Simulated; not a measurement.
# NaHg2: strain energy, fitted

NaHg2, P6/mmm, a = 5.182 Å, c = 3.315 Å. The structure is a COD entry; whether it is the stable form wasn't checked. The program: PBE, PAW, 420 eV, Γ-centred 9×9×12 mesh on 3 atoms, Gaussian smearing 0.10 eV; no spin polarisation. Series: strain along c alone, the other axes held, atoms fixed by symmetry; x is the strain in per cent. y is the free energy over the unstrained cell, V0 = 25.695 Å³/atom.

```
x (%) y (meV/atom)
 -4.5          8.26
 -3.0          3.49
 -1.5          0.81
  0.0          0.00
  1.5          0.70
  3.0             ?
  4.5          4.97
```

Question: Fit y = c2 x² + c3 x³ to the other rows, turn c2 into a modulus, and predict the missing energy.

Answer: Least squares on the rows shown. y = 0.3274 x² − 0.01814 x³. In eV per unit strain² c2 is 3.274; this is C33 with relaxed ions (E = ½ C33 V0 ε²): 2 × 3.274 × 160.2 / (25.695) = 41 GPa. At x = 3.0 the fit asked for gives 2.46 meV/atom. The run gave 2.45 meV/atom, so the fit is 0.01 meV/atom too high, within the rms miss on the fitted rows (0.03 meV/atom).

Spin–orbit coupling is left out, which can shift energies with elements as heavy as these.

Cost: 7 of the runs behind this (PBE single point; inputs of 3 atoms) needed 6.1 to 7.4 s of wall time each (median 7.2 s), on one thread (processor not recorded). The program was a development build.
